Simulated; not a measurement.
# CsTiS2 (R3m) in the unnamed code: convergence with k mesh

Aim: find how far k mesh must go before the results for CsTiS2 settle, at PBE. This setting moves, with any that are tied to it; all else stays.

Everything below comes from runs of the unnamed code. Logs are shortened: lines on timing, memory, paths and dates and some standing lists are left out, and cuts for length are marked.

## Step 1: The structure

Symmetry: R3m, No. 160, trigonal system. The conventional cell has a = 3.730 Å, b = 3.730 Å, c = 23.894 Å, α = 90.00°, β = 90.00°, γ = 120.00°. Cs (site symmetry 3m) is surrounded by 6 S at 3.36 to 3.45 Å and 6 Cs at 3.73 Å. Around Ti (site symmetry 3m) lie 6 S at 2.54 Å. S (site symmetry 3m) is surrounded by 3 Ti at 2.54 Å. S (site symmetry 3m) is surrounded by 3 Ti at 2.54 Å.

The cell comes from a database or a generator and needn't be the stable form of this composition.

## Step 2: With k mesh 3 × 3 × 3

Contents of input.yaml:

```yaml
crystal:
  lattice:
    - [1.8650761316, 1.0768022066, 7.964775]
    - [-1.8650761316, 1.0768022066, 7.964775]
    - [0.0, -2.1536044133, 7.964775]
  atoms:
    - { symbol: Cs, position: [0.83316, 0.83316, 0.83316] }
    - { symbol: Ti, position: [0.00247867, 0.00247867, 0.00247867] }
    - { symbol: S, position: [0.39182367, 0.39182367, 0.39182367] }
    - { symbol: S, position: [0.61253733, 0.61253733, 0.61253733] }
hamiltonian:
  xc: pbe
  pseudopotentials: { kind: paw, source: jth }
kpoints:
  mp_grid: { grid: [3, 3, 3] }
scf:
  occupations: { method: gaussian, width: 0.1 }
output:
  forces: true
  stress: true
  eigenvalues: true
```

Potentials or basis: JTH PAW.

On the command line:

```console
$ dft run input.yaml --threads 2 --pin off --max-ram 5632MiB --backend cpu --events-out ev --progress --plain --runs-dir out
```

Run time: 4.3 s. Hardware: 2 threads of Arm Neoverse V2, shared host; peak memory 0.63 GiB.

What came out:

* Free energy: -9964.8231 eV
* Pressure: -0.6 GPa
* Largest force: 0.099 eV/Å
* Band gap on the k mesh: none (metal or under the smearing width)

## Step 3: With k mesh 4 × 4 × 4

input.yaml: that of step 2 with these lines changed.

```diff
@@ -14,3 +14,3 @@
 kpoints:
-  mp_grid: { grid: [3, 3, 3] }
+  mp_grid: { grid: [4, 4, 4] }
 scf:
```

Potentials or basis: JTH PAW.

On the command line:

```console
$ dft run input.yaml --threads 2 --pin off --max-ram 5632MiB --backend cpu --events-out ev --progress --plain --runs-dir out
```

Run time: 6.7 s. Hardware: 2 threads of Arm Neoverse V2, shared host; peak memory 0.65 GiB.

Results:

| Quantity | Value |
| --- | --- |
| Free energy | -9964.8653 eV |
| Pressure | -0.8 GPa |
| Largest force | 0.088 eV/Å |
| Band gap on the k mesh | none (metal or under the smearing width) |

## Step 4: With k mesh 5 × 5 × 5

input.yaml: that of step 3 with these lines changed.

```diff
@@ -14,3 +14,3 @@
 kpoints:
-  mp_grid: { grid: [4, 4, 4] }
+  mp_grid: { grid: [5, 5, 5] }
 scf:
```

On the command line:

```console
$ dft run input.yaml --threads 2 --pin off --max-ram 5632MiB --backend cpu --events-out ev --progress --plain --runs-dir out
```

It took 11 s on 2 threads of Arm Neoverse V2, shared host; peak memory 0.7 GiB.

What came out:

| Quantity | Value |
| --- | --- |
| Free energy | -9964.8491 eV |
| Pressure | -0.8 GPa |
| Largest force | 0.037 eV/Å |
| Band gap on the k mesh | none (metal or under the smearing width) |

## Step 5: With k mesh 6 × 6 × 6

input.yaml: that of step 4 with these lines changed.

```diff
@@ -14,3 +14,3 @@
 kpoints:
-  mp_grid: { grid: [5, 5, 5] }
+  mp_grid: { grid: [6, 6, 6] }
 scf:
```

On the command line:

```console
$ dft run input.yaml --threads 2 --pin off --max-ram 5632MiB --backend cpu --events-out ev --progress --plain --runs-dir out
```

Run time: 15 s. Hardware: 2 threads of Arm Neoverse V2, shared host; peak memory 0.78 GiB.

What came out:

```
Free energy            : -9964.8258 eV
Pressure               : -0.7 GPa
Largest force          : 0.015 eV/Å
Band gap on the k mesh : none (metal or under the smearing width)
```

## Step 6: With k mesh 8 × 8 × 8

input.yaml: that of step 5 with these lines changed.

```diff
@@ -14,3 +14,3 @@
 kpoints:
-  mp_grid: { grid: [6, 6, 6] }
+  mp_grid: { grid: [8, 8, 8] }
 scf:
```

Potentials or basis: JTH PAW.

On the command line:

```console
$ dft run input.yaml --threads 2 --pin off --max-ram 5632MiB --backend cpu --events-out ev --progress --plain --runs-dir out
```

It took 31 s on 2 threads of Arm Neoverse V2, shared host; peak memory 0.99 GiB.

It converged, with:

- Free energy: -9964.8212 eV
- Pressure: -0.7 GPa
- Largest force: 0.056 eV/Å
- Band gap on the k mesh: none (metal or under the smearing width)

## Step 7: With k mesh 9 × 9 × 9

input.yaml: that of step 6 with these lines changed.

```diff
@@ -14,3 +14,3 @@
 kpoints:
-  mp_grid: { grid: [8, 8, 8] }
+  mp_grid: { grid: [9, 9, 9] }
 scf:
```

On the command line:

```console
$ dft run input.yaml --threads 2 --pin off --max-ram 5632MiB --backend cpu --events-out ev --progress --plain --runs-dir out
```

Run time: 41 s. Hardware: 2 threads of Arm Neoverse V2, shared host; peak memory 1.1 GiB.

Results (log left out):

| Quantity | Value |
| --- | --- |
| Free energy | -9964.8240 eV |
| Pressure | -0.7 GPa |
| Largest force | 0.066 eV/Å |
| Band gap on the k mesh | none (metal or under the smearing width) |

## Step 8: With k mesh 11 × 11 × 11

input.yaml: that of step 7 with these lines changed.

```diff
@@ -14,3 +14,3 @@
 kpoints:
-  mp_grid: { grid: [9, 9, 9] }
+  mp_grid: { grid: [11, 11, 11] }
 scf:
```

On the command line:

```console
$ dft run input.yaml --threads 2 --pin off --max-ram 5632MiB --backend cpu --events-out ev --progress --plain --runs-dir out
```

Wall time 69 s (2 threads of Arm Neoverse V2, shared host); peak memory 1.5 GiB.

The run converged. Its results:

| Property | Result |
| --- | --- |
| Free energy | -9964.8243 eV |
| Pressure | -0.7 GPa |
| Largest force | 0.065 eV/Å |
| Band gap on the k mesh | none (metal or under the smearing width) |

## Step 9: With k mesh 14 × 14 × 14

input.yaml: that of step 8 with these lines changed.

```diff
@@ -14,3 +14,3 @@
 kpoints:
-  mp_grid: { grid: [11, 11, 11] }
+  mp_grid: { grid: [14, 14, 14] }
 scf:
```

Potentials or basis: JTH PAW.

On the command line:

```console
$ dft run input.yaml --threads 2 --pin off --max-ram 5632MiB --backend cpu --events-out ev --progress --plain --runs-dir out
```

Output:

```text
Warning: the checks of this Cs dataset prove no rule for summing its radial tables, as where they were carried onto another mesh than they were made on, and Gregory's rule is taken, under which a leading mesh point left out moves its sums only by what lay on the interval it spanned. That does not make them correct, and they differ from Quantum ESPRESSO's on this file; a re-export a fraction of a mesh step off can move them. hamiltonian.pseudopotentials.radial_quadrature: simpson_from_first_knot sums it by `pw.x`'s rule; on a PAW file no value gives `pw.x`'s numbers. What more to know: hamiltonian.pseudopotentials.radial_quadrature, in the input reference
Warning: the checks of this Ti dataset prove no rule for summing its radial tables, as where they were carried onto another mesh than they were made on, and Gregory's rule is taken, under which a leading mesh point left out moves its sums only by what lay on the interval it spanned. That does not make them correct, and they differ from Quantum ESPRESSO's on this file; a re-export a fraction of a mesh step off can move them. hamiltonian.pseudopotentials.radial_quadrature: simpson_from_first_knot sums it by `pw.x`'s rule; on a PAW file no value gives `pw.x`'s numbers. What more to know: hamiltonian.pseudopotentials.radial_quadrature, in the input reference
Warning: the checks of this S dataset prove no rule for summing its radial tables, as where they were carried onto another mesh than they were made on, and Gregory's rule is taken, under which a leading mesh point left out moves its sums only by what lay on the interval it spanned. That does not make them correct, and they differ from Quantum ESPRESSO's on this file; a re-export a fraction of a mesh step off can move them. hamiltonian.pseudopotentials.radial_quadrature: simpson_from_first_knot sums it by `pw.x`'s rule; on a PAW file no value gives `pw.x`'s numbers. What more to know: hamiltonian.pseudopotentials.radial_quadrature, in the input reference
Warning: RAYON_NUM_THREADS=2 ignored (pool sized by the plan → 2); use --threads N
basis.fft_grid_basis auto: the FFT boxes are laid along the combinations [[1, 0, -1], [0, 1, -1], [0, 0, 1]] of the cell's own vectors, 3.730, 3.730 and 8.251 Å long. The dense box has 54×54×120 points. Along the cell's own vectors, as sized, it would have 120×120×120, 4.94 times as many. Of the 6 symmetry operations that the crystal satisfies within crystal.symmetry.tolerance (time reversal apart; of a slab, those that keep its plane) the dense box along the cell's own vectors carries 6, and the one as laid loses 4 of those. basis.fft_grid_basis: typed keeps the cell's own vectors: state it where this run's energies or levels are differenced outside the engine with another run's, or held beside a run that keeps those vectors.
Engine: dft, aarch64-unknown-linux-gnu
Pseudopotentials: kind: paw
Pseudopotential: Cs, paw, valence charge 9, recommended cutoff 1200 eV (normal), Cs.paw
Pseudopotential: Ti, paw, valence charge 12, recommended cutoff 1230 eV (normal), Ti.paw
Pseudopotential: S, paw, valence charge 6, recommended cutoff 780 eV (normal), S.paw
Functional definition: PBE
  parameter kappa = 0.804
  parameter beta = 0.06672455060314922
  exchange = pbe_x(kappa = kappa, mu = beta*pi^2/3)
  correlation = pbe_c(beta = beta)
Crystal: 4 atoms, lattice volume = 95.975 Å³
Basis set: ecut = 1230 eV, 9411 PW (Γ), FFT grids on a1−a3, a2−a3, a3, exchange–correlation on 108×108×240 points (8 copies of the dense FFT grid, shifted against one another)
Bands: 21, of which v1, the nominal top of the filled ones, is band 17 counted from 1 (16 counted from 0)
Symmetry: 6 space group operations
Space group: R3m (ITA 160), of the structure as read, at distance tolerance 4.6e-5 Å
k-points: 288 of 2744 (time reversal used)
Non-local potential: Cs, projectors of the file, l = 0: 2, l = 1: 2, l = 2: 2
Non-local potential: Ti, projectors of the file, l = 0: 2, l = 1: 2, l = 2: 2
Non-local potential: S, projectors of the file, l = 0: 2, l = 1: 2
PAW form: soft (Blöchl's): semilocal exchange-correlation on the pseudo side does not see the compensation charge
PAW one-centre angular grid: Cs, 590 points (default); XC on 124 of its mesh's 946 points in the sphere
PAW one-centre angular grid: Ti, 590 points (default); XC on 64 Gauss nodes
PAW one-centre angular grid: S, 110 points (default); XC on 64 Gauss nodes
Initial density: superposition of atomic densities (chi_scale 0.1, normalization cell, long waves kept (reshape's long-wave potential 0.22 eV rms))
Initial wavefunctions: pseudopotential atomic-orbital guess
Functional: x = pbe(κ = 0.804, μ = 0.2195149727645171), c = pbe(β = 0.06672455060314922)
SCF iter   1: F=—  HF=-9970.258771 eV  |F-HF|=—  |Δ(HF+E_count)|=         —  Δρ=9.75e-2  dr2=3.85e1  ethr=3.10e-3  ⟨swp⟩=8.2  Hψ=44657  notcnv=0
preconditioner: auto → Kerker (q_TF=auto, 2.284 Å⁻¹)  [metal: Δε(μ)=0.004 eV  Ē_g=9.370 eV  σ=0.100 eV  W_gap=0.02  n_scr=22 (ndim 8)  ℏωp=18.2 eV  f_vac=0.002  D(μ)=2.04/eV (n_scr^D=4)]
SCF iter   2: F=—  HF=-9965.595072 eV  |F-HF|=—  |Δ(HF+E_count)|=    4.66e0  Δρ=3.70e-2  dr2=3.37e0  ethr=3.10e-3  ⟨swp⟩=5.3  Hψ=18271  notcnv=0  defer=59
SCF iter   3: F=—  HF=-9965.119698 eV  |F-HF|=—  |Δ(HF+E_count)|=   4.75e-1  Δρ=2.11e-2  dr2=1.21e0  ethr=3.10e-3  ⟨swp⟩=3.4  Hψ=9525  notcnv=0  defer=41
SCF iter   4: F=—  HF=-9964.849828 eV  |F-HF|=—  |Δ(HF+E_count)|=   2.70e-1  Δρ=4.48e-3  dr2=1.38e-1  ethr=3.10e-3  ⟨swp⟩=4.5  Hψ=13705  notcnv=0  defer=7
SCF iter   5: F=—  HF=-9964.824739 eV  |F-HF|=—  |Δ(HF+E_count)|=   2.51e-2  Δρ=3.03e-3  dr2=1.71e-2  ethr=4.18e-4  ⟨swp⟩=4.0  Hψ=10688  notcnv=0
SCF iter   6: F=—  HF=-9964.822717 eV  |F-HF|=—  |Δ(HF+E_count)|=   2.02e-3  Δρ=2.02e-3  dr2=5.02e-3  ethr=5.19e-5  ⟨swp⟩=2.3  Hψ=12664  notcnv=0
SCF iter   7: F=—  HF=-9964.822117 eV  |F-HF|=—  |Δ(HF+E_count)|=   5.99e-4  Δρ=3.76e-4  dr2=2.37e-4  ethr=1.52e-5  ⟨swp⟩=2.4  Hψ=10381  notcnv=0
SCF iter   8: F=—  HF=-9964.822139 eV  |F-HF|=—  |Δ(HF+E_count)|=   2.14e-5  Δρ=1.23e-4  dr2=4.64e-5  ethr=7.18e-7  ⟨swp⟩=2.4  Hψ=9748  notcnv=0
SCF iter   9: F=—  HF=-9964.822182 eV  |F-HF|=—  |Δ(HF+E_count)|=   4.28e-5  Δρ=4.54e-5  dr2=8.29e-6  ethr=1.41e-7  ⟨swp⟩=2.3  Hψ=9487  notcnv=0
SCF iter  10: F=—  HF=-9964.822180 eV  |F-HF|=—  |Δ(HF+E_count)|=   1.15e-6  Δρ=1.60e-5  dr2=4.37e-7  ethr=2.51e-8  ⟨swp⟩=2.2  Hψ=9068  notcnv=0
SCF iter  11: F=-9964.822180 eV  HF=-9964.822180 eV  |F-HF|=1.77e-9  |Δ(HF+E_count)|=   1.65e-8  Δρ=6.83e-6  dr2=4.12e-8  ethr=3.03e-10  ⟨swp⟩=11.2  Hψ=44550  notcnv=0
SCF 1 converged in 11 iterations: F = -9964.822180 eV  dr2 = 4.12e-8
SCF converged after 11 iterations
Free energy (F): -9964.822180 eV
Harris-Foulkes:  -9964.822180 eV  (|F-HF|=1.77e-9)
Internal energy: -9964.800205 eV  (E = F + TS)
E sigma→0 (E₀):  -9964.811193 eV
Entropy (-TS):   -0.021976 eV (-5.494 meV/atom)
Fermi energy:    9.308080 eV
--- Per-component energies (eV) ---
  E_band       = -217.553329
  E_kinetic    = 597.662515
  E_local      = -1917.486187  (includes V_loc(G=0)·N_el)
  E_nonlocal   = 193.106361
  E_hartree    = 739.879690
  E_xc         = -624.455633
  E_vxc        = -444.042790  (∫ρ·V_xc dr)
  E_paw        = -7114.937011  (= ΣΔE_a)
  E_vpaw       = -126.553065  (= ΣTr[D̂ρ^β])
  E_aug_tail   = -0.000073  (compensation charges beyond the density's cutoff)
  E_ewald      = -1838.569867
  E_smearing   = -0.021976  (= −TS)
  E_closure    = -0.000000  (closes the sum)
  Σ components = -9964.822180   (vs F -9964.822180, Δ=0.00e0)
--- Forces (eV/Å), atoms counted from 1 ---
  atom   1  Cs     0.00000000     0.00000000    -0.01727179
  atom   2  Ti    -0.00000000    -0.00000000     0.02343955
  atom   3  S      0.00000000    -0.00000000     0.05703757
  atom   4  S      0.00000000     0.00000000    -0.06318580
  max |Σ_I F_I| component: 1.95e-5 eV/Å
--- Stress (GPa, compression-positive) ---
       -1.235902       0.000000       0.000000
       -0.000000      -1.235902      -0.000000
       -0.000000      -0.000000       0.298827
  P = ⅓ Tr σ = -0.7243 GPa (-7.243 kbar)
--- Band table (eV; the first three rows and the last of 288) ---
  k-point 0: bands = ["-48.8008", "-25.0562", "-25.0562", "-24.9281", "-14.1496", "-4.5935", "-3.8181", "-0.4493", "0.2267", "0.2267", "4.1381", "5.6461", "5.6461", "7.5494", "7.7271", "7.7271", "9.2572", "9.2572", "9.5317", "10.7904", "11.6139"]
  k-point 1: bands = ["-48.8007", "-25.0587", "-25.0567", "-24.9276", "-14.1310", "-4.5565", "-3.7965", "-0.4519", "0.0760", "0.1958", "4.2104", "5.5704", "5.6611", "7.4005", "7.5461", "7.6134", "9.3008", "9.3676", "9.6484", "10.9453", "11.4590"]
  k-point 2: bands = ["-48.8002", "-25.0656", "-25.0583", "-24.9264", "-14.0783", "-4.4503", "-3.7359", "-0.4595", "-0.3122", "0.1110", "4.3972", "5.3822", "5.7031", "6.7198", "7.3575", "7.4650", "9.2984", "9.5984", "9.9030", "11.1987", "11.3212"]
  k-point 287: bands = ["-48.8008", "-25.0562", "-25.0562", "-24.9281", "-14.1493", "-4.7603", "-3.5035", "-0.7600", "0.2265", "0.2265", "4.8270", "5.6533", "5.6533", "6.6472", "7.7207", "7.7207", "9.2502", "9.2502", "9.8991", "10.5667", "11.5080"]
```

Run time: 2.2 min. Hardware: 2 threads of Arm Neoverse V2, shared host; peak memory 2.4 GiB.

What came out:

| Item | Value |
| --- | --- |
| Free energy | -9964.8222 eV |
| Pressure | -0.7 GPa |
| Largest force | 0.063 eV/Å |
| Band gap on the k mesh | none (metal or under the smearing width) |

## Step 10: Result

```csv
k mesh,"energy less the tightest run, at zero smearing (meV/atom)",pressure (GPa),largest force (eV/Å),SCF cycles,CPU time (s),peak memory (GiB)
3 × 3 × 3,0.78,-0.65,0.099,13,8.2,0.63
4 × 4 × 4,-10.56,-0.83,0.088,11,13,0.65
5 × 5 × 5,-7.53,-0.78,0.037,13,21,0.7
6 × 6 × 6,-0.49,-0.69,0.015,11,30,0.78
8 × 8 × 8,0.32,-0.72,0.056,11,61,0.99
9 × 9 × 9,-0.80,-0.75,0.066,11,81,1.1
11 × 11 × 11,-0.98,-0.74,0.065,11,140,1.5
14 × 14 × 14,0.00,-0.72,0.063,11,270,2.4
```

Against the tightest run, the energy stays within 1 meV/atom from 6 × 6 × 6 on; the pressure stays within 0.1 GPa from 5 × 5 × 5 on; the largest force stays within 0.005 eV/Å from 9 × 9 × 9 on. Meshes of other sizes hit other points, so gaps and Fermi surfaces needn't settle smoothly. The tightest run that finished is the yardstick and may itself not be fully converged.
